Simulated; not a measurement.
## How many states can DFT+U reach in MnI2 (P-3m1)?

All numbers are calculated (PBE+U, U_eff = 4.0 eV (Dudarev form) on Mn d, fully localised double counting, scalar-relativistic datasets, 420 eV, PAW set soft_2, 5×5×3 mesh, Gaussian smearing of 0.05 eV) with a plane-wave PAW code.

```yaml
crystal:
  lattice:
    - [4.16000, 0.00000, 0.00000]
    - [-4.16000, 7.20533, 0.00000]
    - [0.00000, 0.00000, 6.82000]
  atoms:
    - { symbol: Mn, position: [0.00000, 0.00000, 0.00000] }
    - { symbol: I, position: [0.33333, 0.33333, 0.25000] }
    - { symbol: I, position: [0.66667, 0.16667, 0.75000] }
    - { symbol: Mn, position: [0.00000, 0.50000, 0.00000] }
    - { symbol: I, position: [0.33333, 0.83333, 0.25000] }
    - { symbol: I, position: [0.66667, 0.66667, 0.75000] }
```

The structure is that of a cell as deposited in COD, unrelaxed. The cell shown is twice the primitive one, so that more magnetic patterns fit.

Cell and atoms stay fixed, and the cell was started in 7 ways, without spin–orbit coupling. The starts were built for 5 d electrons on Mn, a formal count that the converged states needn't keep. Starting moments of the plain starts: Mn1 5.00; Mn4 -5.00 μB (atoms counted from 1).

Energies count from the lowest free state found; constrained states (a lock kept on the moments, or spin off) can lie above or below free ones. A natural orbital (eigenvector of a shell's occupation matrix) is counted as filled above 0.75 (0.9 in a metal) and as partly filled from 0.35 up to that; ↑ and ↓ are the spin channels.

| state | reached from | ΔE (meV/atom) | gap (eV) | P (GPa) | cell spin moment (μB) | site spin moments (μB) | shell filling | Hubbard energy (eV/cell) | flags |
| --- | --- | --- | --- | --- | --- | --- | --- | --- | --- |
| 1 | typed shells with each spin channel wholly full or empty (5+0 electrons), held for 5 iterations; natural orbitals of the symmetric run, filled by rank; random orbitals: random mixtures, one electron more (draw 7); 2 more | 0.0 | 2.81 | 0.9 | 0.00 | Mn 4.64, -4.64 | Mn 5↑ 0↓, 5.25 e; Mn 0↑ 5↓, 5.25 e | 0.97 | – |
| 2 | random orbitals: pairs of harmonics, lower spin (3+2 electrons) (draw 8) | 808.5 | 2.21 | -1.3 | 0.00 | Mn 1.03, -1.03 | Mn 3↑ 2↓, 5.43 e; Mn 2↑ 3↓, 5.43 e | 1.67 | occupations loosely converged |
| 3 | random orbitals: single harmonics, lower spin (3+2 electrons) (draw 4) | 812.6 | 2.05 | -1.2 | 0.00 | Mn 1.05, -1.05 | Mn 3↑ 2↓, 5.43 e; Mn 2↑ 3↓, 5.43 e | 1.66 | occupations loosely converged |

The lowest free state (state 1) has 5 d electrons in filled orbitals, 5 of them unpaired, the high-spin filling, a gap of 2.81 eV. Its natural occupations are Mn1 spin up: 1.00 1.00 1.00 1.00 1.00; Mn1 spin down: 0.02 0.02 0.02 0.10 0.10; Mn4 spin up: 0.02 0.02 0.02 0.10 0.10; Mn4 spin down: 1.00 1.00 1.00 1.00 1.00. Since all bands are wholly filled or empty, the fractional occupations (0.10) come from mixing of the shell with the neighbours' orbitals (covalency), not from partly filled bands.

State 2 lies 808.5 meV/atom higher, or 4.85 eV per cell. It has 5 filled d spin orbitals, 1 more of one spin than of the other, a gap of 2.21 eV; natural occupations Mn1 spin up: 0.13 0.14 1.00 1.00 1.00; Mn1 spin down: 0.02 0.08 0.08 1.00 1.00; Mn4 spin up: 0.02 0.08 0.08 1.00 1.00; Mn4 spin down: 0.13 0.14 1.00 1.00 1.00. On Mn1, N↑ − N↓ is 1.09 in size in state 2 against 4.73 in state 1: with fewer parallel spins, state 2 lacks part of the exchange energy behind Hund's first rule. With J = 0 the Hubbard energy is (U/2) Σ λ(1 − λ), a penalty on fractional natural occupations. The sums Σ λ(1 − λ) over the cell's shells are 0.49 for state 1 and 0.84 for state 2, which at U/2 = 2.00 eV give 0.97 and 1.67 eV per cell. Of the difference of 4.85 eV per cell, the Hubbard term gives 0.70 eV and all other terms 4.15 eV, so the Hubbard term itself makes little of it, though U shapes both states. The other terms are taken on each state's own density, so they aren't the result of a run without U.

Every start opposed the Mn moments, so their parallel order wasn't tried.

Opposed moments on the two ions of this cell turn 4 of the 6 nearest magnetic neighbours at 4.16 Å against each other; some of these neighbours are also nearest neighbours of each other, so no collinear order can turn them all.

In the lowest free state the fixed cell carries forces up to 0.17 eV/Å; relaxing would change energies and could change the order of close states.

The lowest state found needn't be the ground state of this level of theory. Spin–orbit coupling is left out. U wasn't fitted or computed for this material, so the results show what this U gives and needn't match the real solid. A gap on the mesh alone may shrink between mesh points.

Timing: 11 timed runs behind this (inputs of 6 atoms) took 15 s to 7.8 min of wall time each (median 27 s), on 4 threads of Arm Neoverse V1. Launch command: `dft run input.yaml --threads 4 --pin off --max-ram 6144MiB --backend cpu --events-out ev --progress --plain --runs-dir out`. The hosts were shared, and the program was a development build.
